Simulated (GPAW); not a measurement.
The system is MnPt3.

```
CELL_PARAMETERS angstrom
3.90000 0.00000 0.00000
0.00000 3.90000 0.00000
0.00000 0.00000 3.90000
ATOMIC_POSITIONS crystal
Pt 0.50000 0.50000 0.00000
Pt 0.50000 0.00000 0.50000
Pt 0.00000 0.50000 0.50000
Mn 0.00000 0.00000 0.00000
```

Base run:

* Program: GPAW 26.7.0
* Functional: PBE
* Potentials or basis: GPAW PAW data sets (gpaw-data 1.2.1)
* Cutoff: 600 eV
* Basis: pw
* k mesh: 7 × 7 × 7
* Occupations: fermi-dirac, width 0.05 eV
* Spin: collinear spin, ferromagnetic start
* Starting moments: [0.0, 0.0, 0.0, 4.0] μB
* Hubbard terms: Pt d U = 3 eV

Its results: band gap on the k mesh none (metal or under the smearing width); pressure 2.8 GPa; net moment 5.03 μB per cell; site moments Pt +0.43; Mn +3.71 μB.

Q: The run is repeated on the same cell with these changes: hubbard terms from Pt d U = 3 eV to Pt d U = 4 eV. What comes out?

A: Band gap on the k mesh none (metal or under the smearing width); pressure 2.3 GPa; net moment 5.14 μB per cell; site moments Pt +0.47; Mn +3.74 μB.

Caveats: the U is typed as a test and isn't derived for this compound.

Time and hardware: of two timed runs behind this (PBE+U single point; inputs of 4 atoms), the shorter took 2.2 min of wall time and the longer 2.4 min, on one thread of Arm Neoverse V2. The hosts were shared, so the times are rough.
